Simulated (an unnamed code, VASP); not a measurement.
One calculation of Nb3Si, two programs

Contents of INCAR:

```
PREC     = Accurate       # precision mode
ENCUT    = 520            # plane-wave cutoff, eV
EDIFF    = 1E-8           # SCF threshold, eV
ISMEAR   = -1             # smearing method
SIGMA    = 0.05           # smearing width, eV
LREAL    = F              # projectors in reciprocal space
LASPH    = T              # aspherical terms in the spheres
NELM     = 100            # most SCF steps
ALGO     = Normal         # electronic algorithm
ISIF     = 2              # what is computed and relaxed
LWAVE    = F              # write WAVECAR
LCHARG   = F              # write CHGCAR
GGA      = PE             # functional
LEFG     = T            
NBANDS   = 30             # bands
```

File KPOINTS:

```
regular mesh
0
Gamma
  8 8 8
```

Contents of POSCAR:

```
Nb3Si
1.0
    4.2200000000      0.0000000000      0.0000000000
    0.0000000000      4.2200000000      0.0000000000
    0.0000000000      0.0000000000      4.2200000000
Nb Si
3 1
Direct
    0.0000000000      0.5000000000      0.5000000000
    0.5000000000      0.0000000000      0.5000000000
    0.5000000000      0.5000000000      0.0000000000
    0.0000000000      0.0000000000      0.0000000000
```

Input for the unnamed code:

```yaml
crystal:
  lattice:
    - [4.22, 0.0, 0.0]
    - [0.0, 4.22, 0.0]
    - [0.0, 0.0, 4.22]
  atoms:
    - { symbol: Nb, position: [0.0, 0.5, 0.5] }
    - { symbol: Nb, position: [0.5, 0.0, 0.5] }
    - { symbol: Nb, position: [0.5, 0.5, 0.0] }
    - { symbol: Si, position: [0.0, 0.0, 0.0] }
kpoints:
  mp_grid: { grid: [8, 8, 8] }
  band_path:
    path:
      - [0.0, 0.0, 0.0]
      - [0.0, 0.5, 0.0]
      - [0.5, 0.5, 0.0]
      - [0.0, 0.0, 0.0]
      - [0.5, 0.5, 0.5]
      - [0.0, 0.5, 0.0]
      - [0.5, 0.5, 0.5]
      - [0.5, 0.5, 0.0]
    npoints: 8
scf:
  occupations: { method: fermi_dirac, width: 0.05 }
hamiltonian:
  xc: pbe
  pseudopotentials: { kind: all_electron, datasets: crystal }
output:
  forces: true
  stress: true
  eigenvalues: true
  efg: { contact_densities: true }
```

Alike in both runs: task electric field gradients; functional PBE; k mesh 8 × 8 × 8; occupations fermi-dirac, width 0.05 eV; no spin polarisation.

```csv
,VASP,unnamed code
version,VASP 6.6.1,unnamed code
potentials or method,"VASP PAW PBE potentials, release 64 (Nb_sv, Si)","all-electron PAW with datasets made for the crystal, scalar-relativistic"
plane-wave cutoff (eV),520,see its input
```

```csv
,VASP,unnamed code,unnamed code less VASP
pressure (GPa),-15.7,-15.4,+0.22
Vzz of the field gradient on the site that differs most (V/Å²),-73.1,-77.8,-4.71
```

The unnamed code ran all-electron here, so the differences hold the error of VASP's frozen core and of both bases. The unnamed code warned: «gradients_without_spin_orbit».

Caveats: so large a pressure means that the cell lies far from this level's equilibrium, or that cutoff or potentials fall short (VASP).
